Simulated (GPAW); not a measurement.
# TiPd (P4/mmm) in GPAW: equation of state

How stiff is TiPd in PBEsol, and what volume does it want? The cell is scaled to several volumes.

Everything below comes from runs of GPAW 26.7.0. Logs are shortened: lines on timing, memory, paths and dates and some standing lists are left out, and cuts for length are marked. The log counts tension as positive stress, the text compression.

## Step 1: Starting point

Symmetry: P4/mmm, No. 123, tetragonal system. The conventional cell has a = 2.815 Å, b = 2.815 Å, c = 3.866 Å, α = 90.00°, β = 90.00°, γ = 90.00°. Pd (site symmetry 4/mmm) is surrounded by 8 Ti at 2.77 Å and 4 Pd at 2.81 Å. Ti (site symmetry 4/mmm) has 8 Pd at 2.77 Å and 4 Ti at 2.81 Å as nearest neighbours.

The cell comes from a database or a generator and needn't be the stable form of this composition.

## Step 2: Equation of state, PBEsol

File run.py:

```python
from ase import Atoms
from ase.eos import EquationOfState
from ase.io import Trajectory
from ase.units import GPa
from gpaw import GPAW, PW, setup_paths

setup_paths.insert(0, '.')

atoms = Atoms(['Pd', 'Ti'],
              cell=[[2.81470904, 0.0, 0.0],
                    [0.0, 2.81470904, 0.0],
                    [0.0, 0.0, 3.86576424]],
              scaled_positions=[[0.5, 0.5, 0.5],
                                [0.0, 0.0, 0.0]],
              pbc=True)

traj = Trajectory('eos.traj', 'w')
volumes, energies = [], []
for x in [0.94, 0.96, 0.98, 1.0, 1.02, 1.04, 1.06]:
    a = atoms.copy()
    a.set_cell(atoms.cell * x**(1 / 3), scale_atoms=True)
    calc = GPAW(mode=PW(600),
                xc='PBEsol',
                kpts={'size': (9, 9, 7), 'gamma': True},
                occupations={'name': 'fermi-dirac', 'width': 0.05},
                nbands=27,
                convergence={'density': 1e-05, 'energy': 1e-05},
                maxiter=150,
                txt=f'eos-{x:.2f}.txt')
    a.calc = calc
    energies.append(a.get_potential_energy(force_consistent=True))
    volumes.append(a.get_volume())
    p = -a.get_stress()[:3].mean() / GPa
    calc.write(f'eos-{x:.2f}.gpw')
    traj.write(a)
    print(f'{x:.2f} {volumes[-1]:10.4f} A^3 {energies[-1]:14.6f} eV {p:9.3f} GPa', flush=True)

v0, e0, B = EquationOfState(volumes, energies, eos='birchmurnaghan').fit()
print(f'V0 = {v0:.4f} A^3, E0 = {e0:.6f} eV, B0 = {B / GPa:.2f} GPa')
```

Potentials or basis: PAW data sets generated in the run's folder for this functional, pw.

Launch:

```console
> gpaw-setup -f PBEsol Pd Ti
> OMP_NUM_THREADS=1 python run.py
```

The log of the run:

```text
__  _  _
 | _ |_)|_||  |
 |__||  | ||/\| - 26.7.0

Input parameters:
  mode=PW(ecut=600.0),
  convergence={'density': 1e-05, 'energy': 1e-05},
  kpts=MonkhorstPack(size=(9, 9, 7), gamma=True),
  maxiter=150,
  nbands=27,
  occupations=Occupations(name='fermi-dirac', width=0.05),
  xc=XC(name='PBEsol')

Diagonalizing LCAO Hamiltonian
Converting LCAO to pw mode
   .------.
  /|      |
 * |      |
 | | Pd   |
 | |      |
 | .------.
 |/      /
 Ti-----*

Atoms  # Å, Bohr magnetons
|   | symbol |        x |        y |        z |    initial magnetic moments |
|---|--------|----------|----------|----------|-----------------------------|
| 0 |     Pd | 1.388334 | 1.388334 | 1.906759 | ( 0.0000,  0.0000,  0.0000) |
| 1 |     Ti | 0.000000 | 0.000000 | 0.000000 | ( 0.0000,  0.0000,  0.0000) |

Unit cell  # Å
| periodic |        x |        y |        z |  lengths |    angles |
|----------|----------|----------|----------|----------|-----------|
|      yes | 2.776668 | 0.000000 | 0.000000 | 2.776668 | 90.000000 |
|      yes | 0.000000 | 2.776668 | 0.000000 | 2.776668 | 90.000000 |
|      yes | 0.000000 | 0.000000 | 3.813518 | 3.813518 | 90.000000 |

Number of symmetries: 16
Symmetry operations  # r_c * U_cc + t_c -> r_c
|    | kind |            matrix            |
|----|------|------------------------------|
|  0 |  E   |  1, 0, 0,  0, 1, 0,  0, 0, 1 |
|  1 |  σ   |  1, 0, 0,  0, 1, 0,  0, 0,-1 |
|  2 |  σ   |  1, 0, 0,  0,-1, 0,  0, 0, 1 |
|  3 |  C2  |  1, 0, 0,  0,-1, 0,  0, 0,-1 |
|  4 |  σ   |  0, 1, 0,  1, 0, 0,  0, 0, 1 |
|  5 |  C2  |  0, 1, 0,  1, 0, 0,  0, 0,-1 |
|  6 |  C4  |  0, 1, 0, -1, 0, 0,  0, 0, 1 |
|  7 |  S4  |  0, 1, 0, -1, 0, 0,  0, 0,-1 |
|  8 |  C4  |  0,-1, 0,  1, 0, 0,  0, 0, 1 |
|  9 |  S4  |  0,-1, 0,  1, 0, 0,  0, 0,-1 |
| 10 |  σ   |  0,-1, 0, -1, 0, 0,  0, 0, 1 |
| 11 |  C2  |  0,-1, 0, -1, 0, 0,  0, 0,-1 |
| 12 |  σ   | -1, 0, 0,  0, 1, 0,  0, 0, 1 |
| 13 |  C2  | -1, 0, 0,  0, 1, 0,  0, 0,-1 |
| 14 |  C2  | -1, 0, 0,  0,-1, 0,  0, 0, 1 |
| 15 |  i   | -1, 0, 0,  0,-1, 0,  0, 0,-1 |

BZ-sampling:
  Number of BZ points: 567
  Number of IBZ points: 60

  Monkhorst-Pack size: [9, 9, 7]
  Monkhorst-Pack shift: [0, 0, 0]

K-points  # in reciprocal-cell coordinates
|     |                                coordinates |     weight |
|-----|--------------------------------------------|------------|
|   0 | (  0.00000000,   0.00000000,   0.00000000) | 0.00176367 |
|   1 | (  0.00000000,   0.00000000,   0.14285714) | 0.00352734 |
|   2 | (  0.00000000,   0.00000000,   0.28571429) | 0.00352734 |
|   3 | (  0.00000000,   0.00000000,   0.42857143) | 0.00352734 |
|   4 | (  0.11111111,   0.00000000,   0.00000000) | 0.00705467 |
|   5 | (  0.11111111,   0.00000000,   0.14285714) | 0.01410935 |
|   6 | (  0.11111111,   0.00000000,   0.28571429) | 0.01410935 |
|   7 | (  0.11111111,   0.00000000,   0.42857143) | 0.01410935 |
|   8 | (  0.11111111,   0.11111111,   0.00000000) | 0.00705467 |
|   9 | (  0.11111111,   0.11111111,   0.14285714) | 0.01410935 |
| ... |                                            |            |
|  59 | (  0.44444444,   0.44444444,   0.42857143) | 0.01410935 |

Plane wave coefficients: 1001
Cutoff: 600.0 eV

Spin-components: 1 (collinear spins)
Bands:           27
Projectors:      12
Spin-degeneracy: 2
Datatype:        complex128

Parallelization:
  kpt:    1
  domain: 1
  band:   1

Density:
  Valence electrons: 28.0
  Components: 1
  Grid points: [16 16 24]
  Charge: 0.0  # |e|

Potential:
  Grid points: [16 16 24]

species:
  Pd:
    name:    Palladium
    Z:       46.0
    valence: 16
    core:    30
    charge:  0.0  # [|e|]
    compensation charges:
      type: gauss
      rc: 0.38  # [Å]
      lmax: 2
    cutoffs:
      filter: 2.38  # [Å]
      core: 2.28  # [Å]
    projectors
    | kind |    occ | energy [eV] | rcut [Å] |
    |------|--------|-------------|----------|
    |   5s |  0.000 |      -3.290 |    1.228 |
    |   4p |  6.000 |     -51.151 |    1.360 |
    |   5p |  0.000 |      -0.235 |    1.360 |
    |   4d | 10.000 |      -4.049 |    1.228 |
    |    s |        |      23.922 |    1.228 |
    |    d |        |      23.162 |    1.228 |

    Using partial waves for Pd as LCAO basis

  Ti:
    name:    Titanium
    Z:       22.0
    valence: 12
    core:    10
    charge:  0.0  # [|e|]
    compensation charges:
      type: gauss
      rc: 0.38  # [Å]
      lmax: 2
    cutoffs:
      filter: 2.23  # [Å]
      core: 1.02  # [Å]
    projectors
    | kind |    occ | energy [eV] | rcut [Å] |
    |------|--------|-------------|----------|
    |   3s |  2.000 |     -62.441 |    1.270 |
    |   4s |  2.000 |      -4.477 |    1.270 |
    |   3p |  6.000 |     -38.776 |    1.058 |
    |   4p |  0.000 |      -1.449 |    1.058 |
    |   3d |  2.000 |      -4.275 |    1.058 |
    |    d |        |      22.937 |    1.058 |

    Using partial waves for Ti as LCAO basis

Reference energy: -160358.347833  # eV

eigensolver:
  PPCG
  Converge bands: occupied
  niter=2

density mixing:
  MSR1-Mixer
  Pratt-step length: 0.05
  Maximum mixing coefficient: 0.75
  Old densities: 10
  SVD Regularization: 0.005
  Good broyden scale: 1.0
  Trust region scale: 1.0
  Backstep threshold: 4.0
  History deletion threshold: 6.0
  Fourier metric: weight=20.0, sigma=0.015

occupation numbers:
  Fermi-Dirac:
    width: 0.0500  # eV

poisson solver:
  ecut: 4800.0  # eV

xc functional:
  name: PBEsol with 2 nearest neighbor stencil

convergence criteria:
- Maximum integral of absolute [dens]ity change: 1e-05 electrons / valence electron
- Maximum [total energy] change in last 3 cyles: 1e-05 eV / valence electron
- Maximum integral of absolute [eigenst]ate change: 4e-08 eV^2 / valence electron
maximum number of iterations: 150

SCF iterations
|iter     | |      energy | eigst |  dens |
|---------|-|-------------|-------|-------|
|iter:   1| |  -19.930805 | +0.17 |       |
|iter:   2| |  -14.944693 | -1.44 | -0.63 |
|iter:   3| |  -13.562996 | -1.76 | -0.97 |
|iter:   4| |  -13.004186 | -1.53 | -1.20 |
|iter:   5| |  -12.926600 | -3.07 | -1.69 |
|iter:   6| |  -12.896500 | -3.12 | -1.93 |
|iter:   7| |  -12.894940 | -3.82 | -2.27 |
|iter:   8| |  -12.891683 | -4.37 | -2.44 |
|iter:   9| |  -12.891502 | -5.54 | -3.00 |
|iter:  10| |  -12.891431c| -5.84 | -3.31 |
|iter:  11| |  -12.891430c| -7.80c| -4.26 |
|iter:  12| |  -12.891430c| -8.02c| -4.88 |
|iter:  13| |  -12.891430c| -8.99c| -5.86c|

Converged in 13 steps
Energy contributions relative to reference atoms: (reference = -160358.347833)

Energy contributions:
  Kinetic:           0.501999
  Coulomb:          -5.404391
  Zero:             -0.049451
  External:          0.000000
  Xc:               -7.930861
  Entropy:          -0.017451
  Spinorbit:         0.000000
  ----------------------------
  Free energy:     -12.900155
  Extrapolated:    -12.891430

dipole moment: (-8.862980, -8.862980, -12.172551)  # |e|*Ang

Fermi level: 10.446
Eigenvalues  # (at kpt = [0.000, 0.000, 0.000])
| band index |      eig [eV] | occ [0-2] |
|------------|---------------|-----------|
|          0 |       -46.270 |     2.000 |
|        ... |               |           |
|          6 |       -22.318 |     2.000 |
|          7 |         2.939 |     2.000 |
|          8 |         4.831 |     2.000 |
|          9 |         5.008 |     2.000 |
|         10 |         7.428 |     2.000 |
|         11 |         7.428 |     2.000 |
[... 8 lines left out ...]
|         20 |        22.862 |     0.000 |
|         21 |        22.862 |     0.000 |
|        ... |               |           |
|         26 |        31.570 |     0.000 |

No gap
No difference between direct/indirect transitions

Stress tensor  # eV/Ang^3
|         x |         y |         z |
|-----------|-----------|-----------|
| -0.020439 |  0.000000 |  0.000000 |
|  0.000000 | -0.020439 |  0.000000 |
|  0.000000 |  0.000000 | -0.019142 |

# Writing to eos-0.96.gpw (mode='')
```

stdout:

```text
0.94    28.7892 A^3     -12.877867 eV     7.430 GPa
0.96    29.4018 A^3     -12.900155 eV     3.205 GPa
0.98    30.0143 A^3     -12.907137 eV    -0.564 GPa
1.00    30.6269 A^3     -12.900450 eV    -3.926 GPa
1.02    31.2394 A^3     -12.881511 eV    -6.926 GPa
1.04    31.8519 A^3     -12.851761 eV    -9.598 GPa
1.06    32.4645 A^3     -12.812387 eV   -11.976 GPa
V0 = 30.0079 A^3, E0 = -12.907137 eV, B0 = 175.26 GPa
```

eos-0.98.txt:

```text
SCF iterations
|iter     | |      energy | eigst |  dens |
|---------|-|-------------|-------|-------|
|iter:   1| |  -19.878253 | +0.17 |       |
|iter:   2| |  -14.886292 | -1.43 | -0.63 |
|iter:   3| |  -13.573495 | -1.78 | -0.98 |
|iter:   4| |  -13.006459 | -1.53 | -1.19 |
|iter:   5| |  -12.933032 | -3.06 | -1.69 |
|iter:   6| |  -12.903755 | -3.13 | -1.92 |
[... 46 lines left out ...]
|         21 |        22.392 |     0.000 |
|        ... |               |           |
|         26 |        31.094 |     0.000 |

No gap
No difference between direct/indirect transitions

Stress tensor  # eV/Ang^3
|        x |        y |        z |
|----------|----------|----------|
| 0.002335 | 0.000000 | 0.000000 |
| 0.000000 | 0.002335 | 0.000000 |
| 0.000000 | 0.000000 | 0.005890 |

# Writing to eos-0.98.gpw (mode='')
```

Wall time 4.7 min (1 thread of Arm Neoverse V1, shared host); peak memory 0.3 GiB.

Results:

```yaml
Equilibrium_volume: 15.00 Å³/atom
Bulk_modulus_at_fixed_shape_and_positions: 175 GPa
Pressure_derivative_of_the_bulk_modulus: 4.7
```

Energy against volume, from the lowest point:
```csv
volume (Å³/atom),energy (meV/atom)
14.395,14.63
14.701,3.49
15.007,0.00
15.313,3.34
15.620,12.81
15.926,27.69
16.232,47.37
```

Caveat: the cell was scaled at fixed shape and fractional positions, which overstates the stiffness of a crystal with free parameters, most of all of layers and chains.
